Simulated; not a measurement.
The system is NbRu.

```
Ru Nb
1.0
     3.18400    0.00000    0.00000
     0.00000    3.18400    0.00000
     0.00000    0.00000    3.18400
Ru Nb
1 1
Cartesian
  1.5920 1.5920 1.5920
  0.0000 0.0000 0.0000
```

Base run:

```yaml
Program: an electronic-structure code
Functional: LDA
Potentials_or_basis: all-electron LAPW, scalar-relativistic
Cutoff: 247 eV (chosen from the basis error)
Basis_error_allowed: 0.001 eV/atom
k_mesh: 8 × 8 × 8
Occupations: fermi-dirac, width 0.05 eV
Spin: no spin polarisation
```

Its results: pressure -14.1 GPa.

Question: The run is repeated on the same cell with these changes: functional from LDA to PBEsol. What comes out?

Answer: Pressure -9.6 GPa.

PBEsol binds less tightly than LDA, so the same cell stands under more pressure.

Wall time of the runs with 2 atoms in the input: LDA band structure, 18 s; PBEsol band structure, 18 s. They ran on one thread of Arm Neoverse V2. This isn't a like-for-like benchmark. The hosts were shared, and the program was a development build.
